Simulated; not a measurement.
Input of a run:

The input input.yaml:

```yaml
crystal:
  lattice:
    - [3.90928706, 0.0, 0.0]
    - [0.0, 3.90928706, 0.0]
    - [0.0, 0.0, 5.52211514]
  atoms:
    - { symbol: Se, position: [-0.006187, -0.008861, 0.504522] }
    - { symbol: Zn, position: [0.004544, 0.488866, 0.238326] }
    - { symbol: Zn, position: [0.504776, -0.004189, 0.759409] }
    - { symbol: S, position: [0.498494, 0.50406, 0.010046] }
kpoints:
  mp_grid: { grid: [7, 7, 5] }
scf:
  occupations: { method: fermi_dirac, width: 0.05 }
hamiltonian:
  xc: pbesol
  pseudopotentials: { kind: all_electron, lapw: { basis_error: 0.001 } }
output:
  forces: true
  stress: true
  eigenvalues: true
  populations: true
```

Potentials or basis: all-electron LAPW, scalar-relativistic.

Run with:

```sh
$ dft run input.yaml --threads 2 --pin off --max-ram 8192MiB --backend cpu --events-out ev --progress --plain --runs-dir out
```

Problem. Estimate the band gap on the k mesh.

Solution. 1.47 eV, direct.

Problem. Estimate the pressure.

Solution. -1.0 GPa.

Problem. Estimate the largest force.

Solution. 0.509 eV/Å.

Problem. Estimate the Loewdin charges.

Solution. Se -1.01; Zn +1.25, +1.24; S -1.04 e.

Stress tensor (GPa, compression positive):
```
-0.14  0.01 -0.81
 0.01 -1.95 -0.26
-0.81 -0.26 -1.02
```

Run time: the PBEsol single point behind this (4 atoms in its input) took 80 s (wall time) on 2 threads of Intel Xeon 6975P-C (Granite Rapids), with a peak memory of 1.1 GiB. The host was shared with other jobs. The program was a development build.
